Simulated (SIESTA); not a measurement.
The system is BaO2.

```
CELL_PARAMETERS angstrom
-1.90080 1.90080 3.38930
1.90080 -1.90080 3.38930
1.90080 1.90080 -3.38930
ATOMIC_POSITIONS crystal
Ba 0.00000 0.00000 0.00000
O 0.60930 0.60930 0.00000
O 0.39070 0.39070 0.00000
```

Base run:

| Property | Result |
| --- | --- |
| Program | SIESTA 5.4.2 |
| Functional | BLYP |
| Potentials or basis | PseudoDojo 0.4 standard (PBE files) |
| Basis | DZP (energy shift 0.003 Ry; two zetas on semicore shells; d shell added on Ba) |
| Grid cutoff | 800 Ry |
| Energy shift | 0.003 Ry |
| k mesh | 10 × 10 × 10 |
| Occupations | fermi-dirac, width 0.05 eV |
| Spin | no spin polarisation |

Its results: band gap on the k mesh 2.26 eV, direct; pressure 9.8 GPa; largest force 1.031 eV/Å.

Task: The run is repeated on the same cell with these changes: functional from BLYP to vdW-DF-cx. What comes out?

Result: Band gap on the k mesh 2.03 eV, direct; pressure 1.8 GPa; largest force 0.476 eV/Å.

Caveats: this set's barium file shifts pressures by up to 1 GPa against other sets; the potentials were made for another functional, which shifts forces and pressure; spin-orbit coupling is left out, which moves the levels of the heavy elements; the basis of atomic orbitals isn't converged, which shifts pressures, moduli and gaps.

Wall-clock times with 3 atoms in the input: BLYP band structure, 1.8 min; vdW-DF-cx band structure, 2.5 min. They ran on one thread of Intel Xeon Platinum 8259CL (Skylake/Cascade Lake). Launch command of the longer: `siesta BaO2.fdf > BaO2.out 2>&1`. Each time covers all that its run computed. The hosts were shared, so the times are rough.
